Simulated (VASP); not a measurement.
# BaF2 (Frankdicksonite) (Fm-3m) in VASP: a series of runs

Runs on BaF2 (Frankdicksonite). Level: PBEsol. Tasks: phonons, dielectric tensor.

Program: VASP 6.6.1. These are calculated values, not measurements. Logs are shortened: lines on timing, memory, paths and dates and some standing lists are left out, and cuts for length are marked.

## 1. The structure

Symmetry: Fm-3m, No. 225, cubic system. Conventional cell: a = 6.176 Å, b = 6.176 Å, c = 6.176 Å, α = 90.00°, β = 90.00°, γ = 90.00°. Ba (site symmetry m-3m) has 8 F at 2.67 Å as nearest neighbours. Around F (site symmetry -43m) lie 4 Ba at 2.67 Å.

## 2. Phonons, PBEsol

Input file POSCAR:

```
BaF2
1.0
    0.0000000000      3.0882183966      3.0882183966
    3.0882183966     -0.0000000000      3.0882183966
    3.0882183966      3.0882183966      0.0000000000
  Ba              F
     1     2
Direct
     0.0000000000000000    0.0000000000000000    1.0000000000000000
     0.2500000000000000    0.2500000000000000    0.2500000000000000
     0.7500000000000000    0.7500000000000000    0.7500000000000000
```

Input file INCAR.step1:

```
PREC = Accurate
ENCUT = 600
EDIFF = 1E-8
ISMEAR = 0
SIGMA = 0.03
LREAL = False
LASPH = True
NELM = 80
ALGO = Fast
ISIF = 3
LWAVE = False
LCHARG = False
GGA = PS
KPAR = 2
IBRION = 2
NSW = 40
EDIFFG = -0.002
```

Input file INCAR.step2:

```
PREC = Accurate
ENCUT = 600
EDIFF = 1E-8
ISMEAR = 0
SIGMA = 0.03
LREAL = False
LASPH = True
NELM = 80
ALGO = Fast
ISIF = 2
LWAVE = False
LCHARG = False
GGA = PS
KPAR = 2
IBRION = 6
NFREE = 2
POTIM = 0.015
NSW = 1
```

Input file KPOINTS:

```
Automatic mesh
0
Gamma
  8 8 8
```

Potentials or basis: VASP PAW PBE potentials, release 64 (Ba_sv, F).

The run is started by

```bash
cat potpaw_PBE.64/Ba_sv/POTCAR potpaw_PBE.64/F/POTCAR > POTCAR
cp INCAR.step1 INCAR
mpirun -np 2 vasp_std > vasp.out
cp CONTCAR POSCAR
cp INCAR.step2 INCAR
mpirun -np 2 vasp_std > vasp.out
```

OUTCAR:

```text
PREC = Accurate
   ENCUT = 600
   EDIFF = 1E-8
   ISMEAR = 0
   LREAL = False
   LASPH = True
   NELM = 80
   ISIF = 2
   GGA = PS
   IBRION = 6
   NFREE = 2
   POTIM = 0.015
   NSW = 1

 ion  position               nearest neighbor table
   1  0.000  0.000  0.000-   3 2.67   3 2.67   3 2.67   2 2.67   2 2.67   2 2.67   3 2.67   2 2.67

   2  0.250  0.250  0.250-   1 2.67   1 2.67   1 2.67   1 2.67
   3  0.750  0.750  0.750-   1 2.67   1 2.67   1 2.67   1 2.67

  LATTYP: Found a face centered cubic cell.
 ALAT       =     6.1764367932

  Lattice vectors:

 A1 = (   0.0000000000,   3.0882183966,   3.0882183966)
 A2 = (   3.0882183966,   0.0000000000,   3.0882183966)
 A3 = (   3.0882183966,   3.0882183966,   0.0000000000)

Analysis of symmetry for initial positions (statically):
=====================================================================
 Subroutine PRICEL returns:
 Original cell was already a primitive cell.

 Routine SETGRP: Setting up the symmetry group for a
 face centered cubic supercell.

 Subroutine GETGRP returns: Found 48 space group operations
 (whereof 48 operations were pure point group operations)
 out of a pool of 48 trial point group operations.

The static configuration has the point symmetry O_h .

Analysis of symmetry for dynamics (positions and initial velocities):
=====================================================================
 Subroutine PRICEL returns:
 Original cell was already a primitive cell.

 Routine SETGRP: Setting up the symmetry group for a
 face centered cubic supercell.

 Subroutine GETGRP returns: Found 48 space group operations
 (whereof 48 operations were pure point group operations)
 out of a pool of 48 trial point group operations.

The dynamic configuration has the point symmetry O_h .

 Subroutine INISYM returns: Found 48 space group operations
 (whereof 48 operations are pure point group operations),
 and found     1 'primitive' translations

----------------------------------------------------------------------------------------

                                     Primitive cell

  volume of cell :      58.9053

  direct lattice vectors                    reciprocal lattice vectors
     0.000000000  3.088218397  3.088218397    -0.161905648  0.161905648  0.161905648
     3.088218397  0.000000000  3.088218397     0.161905648 -0.161905648  0.161905648
     3.088218397  3.088218397  0.000000000     0.161905648  0.161905648 -0.161905648

  length of vectors
     4.367400340  4.367400340  4.367400340     0.280428808  0.280428808  0.280428808

  position of ions in fractional coordinates (direct lattice)
     0.000000000  0.000000000  0.000000000
     0.250000000  0.250000000  0.250000000
     0.750000000  0.750000000  0.750000000

  ion indices of the primitive-cell ions
   primitive index   ion index
                 1           1
                 2           2
                 3           3

----------------------------------------------------------------------------------------

 KPOINTS: Automatic mesh

Automatic generation of k-mesh.
 Grid dimensions read from file:
 generate k-points for:    8    8    8

 Generating k-lattice:

  Cartesian coordinates                     Fractional coordinates (reciprocal lattice)
    -0.020238206  0.020238206  0.020238206     0.125000000  0.000000000  0.000000000
     0.020238206 -0.020238206  0.020238206     0.000000000  0.125000000  0.000000000
[... 61 lines left out ...]
   NSW    =     73    number of steps for IOM
   IBRION =      6    ionic relax: 0-MD 1-quasi-New 2-CG
   NFREE  =      2    steps in history (QN), initial steepest desc. (CG)
   ISIF   =      2    stress and relaxation
   ISYM   =      2    0-nonsym 1-usesym 2-fastsym
   POTIM  = 0.0150    time-step for ionic-motion
   TEBEG  =    0.0;   TEEND  =   0.0 temperature during run
   PSTRESS=    0.0 pullay stress
   NELECT =      24.0000    total number of electrons
   NUPDOWN=      -1.0000    fix difference up-down
   EMIN   =  10.00;   EMAX   =-10.00  energy-range for DOS
   EFERMI =   0.00;   METHOD = LEGACY
   ISMEAR =     0;   SIGMA  =   0.03  broadening in eV -4-tet -1-fermi 0-gaus
   EFERMI_NEDOS =   21; number of points for ismear=-14 and -15
   IALGO  =     68    algorithm
   IMIX   =      4    mixing-type and parameters
     AMIX     =   0.40;   BMIX     =  1.00
     AMIX_MAG =   1.60;   BMIX_MAG =  1.00
  volume/ion in A,a.u.               =      19.64       132.50
  Fermi-wavevector in a.u.,A,eV,Ry     =   1.213651  2.293468 20.040693  1.472949
  Thomas-Fermi vector in A             =   2.349096
   LORBIT       =      0    0 simple, 1 ext, 2 COOP (PROOUT), +10 PAW based schemes
   GGA     = PS    functional components
   LHFCALC =     F    Hartree Fock is set to
   AEXX    =    0.0000 exact exchange contribution
   IVDW    =     0    specifies the selected vdW correction
   LEPSILON=     F    determine dielectric tensor
   LRPA    =     F    only Hartree local field effects (RPA)
 finite differences with symmetry
 non-spin polarized calculation
 RMM-DIIS sequential band-by-band and
 Gauss-broadening in eV      SIGMA  =   0.03
  energy-cutoff  :      600.00
  volume of cell :       58.91
 maximum number of plane-waves:      1989
   NGX = 17   NGY = 17   NGZ = 17

--------------------------------------- Ionic step        1  -------------------------------------------

 number of electron      23.9999996 magnetization

 Free energy of the ion-electron system (eV)
  ---------------------------------------------------
  ext. energy  EPLUGINS =         0.00000000
  ---------------------------------------------------
  free energy    TOTEN  =       -17.64522276 eV

  energy without entropy =      -17.64522276  energy(sigma->0) =      -17.64522276

------------------------ aborting loop because EDIFF is reached ----------------------------------------

  FORCE on cell =-STRESS in cart. coord.  units (eV):
  Direction    XX          YY          ZZ          XY          YZ          ZX
  --------------------------------------------------------------------------------------
  -------------------------------------------------------------------------------------
  Total       -0.0013880     -0.0013880     -0.0013880      0.0000000      0.0000000     -0.0000000
  in kB       -0.0377535     -0.0377535     -0.0377535      0.0000000      0.0000000     -0.0000000
  external PRESSURE =      -0.0377535 kB  Pullay stress =       0.0000000 kB
[... 135 lines left out ...]
--------------------------------------- Ionic step        5  -------------------------------------------

 number of electron      23.9999998 magnetization

 Free energy of the ion-electron system (eV)
  ---------------------------------------------------
  ext. energy  EPLUGINS =         0.00000000
  ---------------------------------------------------
  free energy    TOTEN  =       -17.64487645 eV

  energy without entropy =      -17.64487645  energy(sigma->0) =      -17.64487645

 E-fermi :  -1.9880     XC(G=0):  -8.9671

 val. band max:       -2.1430347501   @ k =   0.0000  -0.2500   0.2500
 cond. band min:       4.5312494694   @ k =   0.0000   0.0000   0.0000
 fundamental gap:      6.6742842195
 Fermi energy:        -1.9880090783

 k-point     1 :       0.0000    0.0000    0.0000
  band No.  band energies     occupation
      1     -25.1939      2.00000
      2     -20.9703      2.00000
      3     -20.9130      2.00000
      4     -10.0087      2.00000
      5     -10.0061      2.00000
      6     -10.0040      2.00000
[... 433 lines left out ...]
      3     -21.1295      2.00000
      4     -10.3124      2.00000
      5     -10.1560      2.00000
      6     -10.1493      2.00000
[... 8 lines left out ...]
     15       7.3602      0.00000
     16       8.1090      0.00000

 [... further k-points ...]

------------------------ aborting loop because EDIFF is reached ----------------------------------------

  FORCE on cell =-STRESS in cart. coord.  units (eV):
  Direction    XX          YY          ZZ          XY          YZ          ZX
  --------------------------------------------------------------------------------------
  -------------------------------------------------------------------------------------
  Total       -0.0002842     -0.0001437     -0.0001437      0.0000000      0.0446489      0.0000000
  in kB       -0.0077308     -0.0039079     -0.0039079      0.0000000      1.2144165      0.0000000
  external PRESSURE =      -0.0051822 kB  Pullay stress =       0.0000000 kB
[... 18 lines left out ...]
  FREE ENERGIE OF THE ION-ELECTRON SYSTEM (eV)
  ---------------------------------------------------
  free  energy   TOTEN  =       -17.6448764520 eV

  energy  without entropy=      -17.6448764520  energy(sigma->0) =      -17.64487645

 INTERNAL STRAIN TENSORS FROM DISPLACED ATOMS
 ============================================

 INTERNAL STRAIN TENSOR FOR ION    1 for displacements in x,y,z  (eV/Angst):
          X           Y           Z          XY          YZ          ZX
  --------------------------------------------------------------------------------
  x     0.00000     0.00000     0.00000     0.00000     0.00000     0.00000
  y     0.00000     0.00000     0.00000     0.00000     0.00000     0.00000
  z     0.00000     0.00000     0.00000     0.00000     0.00000     0.00000

 INTERNAL STRAIN TENSOR FOR ION    3 for displacements in x,y,z  (eV/Angst):
          X           Y           Z          XY          YZ          ZX
  --------------------------------------------------------------------------------
  x     0.00000     0.00000     0.00000     0.00000     2.97911     0.00000
  y     0.00000     0.00000     0.00000     0.00000     0.00000     2.97911
  z     0.00000     0.00000     0.00000     2.97911     0.00000     0.00000

 Eigenvectors and eigenvalues of the dynamical matrix
 ----------------------------------------------------

   1 f  =    7.417204 THz    46.603669 2PiTHz  247.411304 cm-1    30.675078 meV
             X         Y         Z           dx          dy          dz
      0.000000  0.000000  0.000000     0.000000   -0.000000   -0.000000
      1.544109  1.544109  1.544109     0.000000   -0.000000    0.707107
      4.632328  4.632328  4.632328    -0.000000    0.000000   -0.707107
[... 43 lines left out ...]
   9 f/i=    0.002668 THz     0.016765 2PiTHz    0.089002 cm-1     0.011035 meV
             X         Y         Z           dx          dy          dz
      0.000000  0.000000  0.000000     0.000000   -0.000000   -0.885253
      1.544109  1.544109  1.544109     0.000000   -0.000000   -0.328882
      4.632328  4.632328  4.632328     0.000000   -0.000000   -0.328882

 ELASTIC MODULI CONTR FROM IONIC RELAXATION (kBar)
 Direction    XX          YY          ZZ          XY          YZ          ZX
 --------------------------------------------------------------------------------
 XX          -0.0000     -0.0000     -0.0000     -0.0000      0.0000     -0.0000
 YY          -0.0000     -0.0000     -0.0000     -0.0000     -0.0000     -0.0000
 ZZ          -0.0000     -0.0000     -0.0000      0.0000     -0.0000     -0.0000
 XY          -0.0000     -0.0000      0.0000   -112.8944      0.0000     -0.0000
 YZ           0.0000     -0.0000     -0.0000      0.0000   -112.8944     -0.0000
 ZX          -0.0000     -0.0000     -0.0000     -0.0000     -0.0000   -112.8944
 --------------------------------------------------------------------------------
```

Run time: 8.7 min. Hardware: 2 MPI ranks of AMD EPYC 7R43 (Zen 3), shared host; peak memory 0.34 GiB.

Results:

- Highest phonon frequency at Γ, LO-TO splitting left out: 247 cm⁻¹

Phonon frequencies in cm⁻¹ (negative: imaginary):
| q point | frequencies |
| --- | --- |
| (0.000, 0.000, 0.000) | 0 0 0 186 186 186 247 247 247 |

Caveat: the PAW data sets were made with another functional, which shifts forces and pressure a little. The run has no spin-orbit coupling, so splittings on Ba are missing.

## 3. Dielectric tensor, PBEsol

Input file INCAR:

```
PREC = Accurate
ENCUT = 600
EDIFF = 1E-8
ISMEAR = 0
SIGMA = 0.03
LREAL = False
LASPH = True
NELM = 80
ALGO = Fast
ISIF = 2
LWAVE = False
LCHARG = False
GGA = PS
LEPSILON = True
KPAR = 2
```

Input file KPOINTS:

```
Automatic mesh
0
Monkhorst-Pack
  12 12 12
```

Input file POSCAR:

```
BaF2                                    
1.0
    0.0000000000      3.0882183966      3.0882183966
    3.0882183966      0.0000000000      3.0882183966
    3.0882183966      3.0882183966      0.0000000000
  Ba              F             
     1     2
Direct
     0.0000000000000000    0.0000000000000000    0.0000000000000000
     0.2500000000000000    0.2500000000000000    0.2500000000000000
     0.7500000000000000    0.7500000000000000    0.7500000000000000
```

Potentials or basis: VASP PAW PBE potentials, release 64 (Ba_sv, F).

The run is started by

```bash
cat potpaw_PBE.64/Ba_sv/POTCAR potpaw_PBE.64/F/POTCAR > POTCAR
mpirun -np 2 vasp_std > vasp.out
```

OUTCAR:

```text
PREC = Accurate
   ENCUT = 600
   EDIFF = 1E-8
   ISMEAR = 0
   LREAL = False
   LASPH = True
   NELM = 80
   ISIF = 2
   GGA = PS
   LEPSILON = True

 ion  position               nearest neighbor table
   1  0.000  0.000  0.000-   3 2.67   3 2.67   3 2.67   2 2.67   2 2.67   2 2.67   3 2.67   2 2.67

   2  0.250  0.250  0.250-   1 2.67   1 2.67   1 2.67   1 2.67
   3  0.750  0.750  0.750-   1 2.67   1 2.67   1 2.67   1 2.67

  LATTYP: Found a face centered cubic cell.
 ALAT       =     6.1764367932

  Lattice vectors:

 A1 = (   0.0000000000,   3.0882183966,   3.0882183966)
 A2 = (   3.0882183966,   0.0000000000,   3.0882183966)
 A3 = (   3.0882183966,   3.0882183966,   0.0000000000)

Analysis of symmetry for initial positions (statically):
=====================================================================
 Subroutine PRICEL returns:
 Original cell was already a primitive cell.

 Routine SETGRP: Setting up the symmetry group for a
 face centered cubic supercell.

[... 684 lines left out ...]
  ---------------------------------------------------
  free energy    TOTEN  =        -0.24665422 eV

  energy without entropy =       -0.24665422

------------------------ aborting loop because EDIFF is reached ----------------------------------------

 PIEZOELECTRIC TENSOR FIELD DIRECTION 3  (e Angst)
 -----------------------------------------------------------------------------
     0.00015  0.00000  0.00000           (  0.00000  0.00000  0.00000)
     0.00000  0.00015 -0.00000           (  0.00000  0.00000  0.00000)
    -0.00000  0.00000  0.00000           (  0.00000  0.00000 -0.00000)

 PIEZOELECTRIC TENSOR FIELD DIRECTION 3  (C/m^2)
 -----------------------------------------------------------------------------
     0.00004  0.00000  0.00000
     0.00000  0.00004 -0.00000
    -0.00000  0.00000  0.00000

 MACROSCOPIC STATIC DIELECTRIC TENSOR (including local field effects in DFT)
 ------------------------------------------------------
           2.391424    -0.000000     0.000000
          -0.000000     2.391424    -0.000000
           0.000000     0.000000     2.391424
 ------------------------------------------------------

 PIEZOELECTRIC TENSOR (including local field effects)  for field in x, y, z        (e  Angst)
          XX          YY          ZZ          XY          YZ          ZX
  --------------------------------------------------------------------------------
  x     0.00000     0.00000     0.00000     0.00000     0.00000     0.00000
  y     0.00000     0.00000     0.00000     0.00000     0.00000     0.00000
  z     0.00000     0.00000     0.00000     0.00000     0.00000     0.00000

 PIEZOELECTRIC TENSOR (including local field effects)  for field in x, y, z        (C/m^2)
          XX          YY          ZZ          XY          YZ          ZX
  --------------------------------------------------------------------------------
  x     0.00000     0.00000     0.00000     0.00000     0.00000     0.00000
  y     0.00000     0.00000     0.00000     0.00000     0.00000     0.00000
  z     0.00000     0.00000     0.00000     0.00000     0.00000     0.00000

 BORN EFFECTIVE CHARGES (including local field effects) (in |e|, cummulative output)
 ---------------------------------------------------------------------------------
 ion    1
    1     2.58689     0.00000     0.00000
    2     0.00000     2.58689     0.00000
    3     0.00000     0.00000     2.58689
 ion    2
    1    -1.29345     0.00000     0.00000
    2     0.00000    -1.29345     0.00000
    3     0.00000     0.00000    -1.29345
 ion    3
    1    -1.29345     0.00000     0.00000
    2     0.00000    -1.29345     0.00000
    3     0.00000     0.00000    -1.29345
```

OSZICAR:

```text
N       E                     dE             d eps       ncg     rms          rms(c)
DAV:   1     0.170380607957E+03    0.17038E+03   -0.14269E+04  5824   0.157E+03
DAV:   2    -0.120421508535E+02   -0.18242E+03   -0.17811E+03  7544   0.308E+02
DAV:   3    -0.190282032423E+02   -0.69861E+01   -0.69778E+01  7912   0.695E+01
[... 12 lines left out ...]
RMM:   8    -0.246637475442E+00    0.23159E-04   -0.50692E-06 33537   0.641E-03    0.871E-04
RMM:   9    -0.246655849387E+00   -0.18374E-04   -0.26536E-06 30462   0.286E-03    0.171E-04
RMM:  10    -0.246649923763E+00    0.59256E-05   -0.23605E-07 35331   0.888E-04    0.148E-04
RMM:  11    -0.246653550060E+00   -0.36263E-05   -0.70954E-07 31781   0.335E-04    0.395E-05
RMM:  12    -0.246654123558E+00   -0.57350E-06    0.60276E-08 26332   0.112E-04    0.103E-05
RMM:  13    -0.246654223547E+00   -0.99989E-07   -0.43156E-09 14647   0.565E-05    0.194E-06
```

stdout:

```text
POSCAR found type information on POSCAR BaF
 POSCAR found :  2 types and       3 ions
 scaLAPACK will be used
 -----------------------------------------------------------------------------
|                                                                             |
|                                                                             |
|     You enforced a specific xc type in the INCAR file but a different       |
[... 59 lines left out ...]
  Direction:   1
 dielectric tensor                  component  1 :     2.391     0.000    -0.000
 Linear response to external field, progress :
  Direction:   2
 dielectric tensor                  component  2 :     0.000     2.391    -0.000
 Linear response to external field, progress :
  Direction:   3
 dielectric tensor                  component  3 :    -0.001     0.001     2.391
 Born effective charges drift removed
```

Wall time 77 min (2 MPI ranks of AMD EPYC 7R43 (Zen 3), shared host); peak memory 1.3 GiB.

What came out:

```
Electronic dielectric tensor (diagonal) : 2.39
Born charges (mean of the diagonal)     : Ba +2.59; F -1.29 e
```

Electronic dielectric tensor:
```
2.39 0.00 0.00
0.00 2.39 0.00
0.00 0.00 2.39
```

Born effective charge tensors (e):
atom 1, Ba
```
2.59 0.00 0.00
0.00 2.59 0.00
0.00 0.00 2.59
```
atom 2, F
```
-1.29  0.00  0.00
 0.00 -1.29  0.00
 0.00  0.00 -1.29
```
atom 3, F
```
-1.29  0.00  0.00
 0.00 -1.29  0.00
 0.00  0.00 -1.29
```

Caveat: the PAW data sets were made with another functional, which shifts forces and pressure a little.

(Part 1 of 3 ends here.)
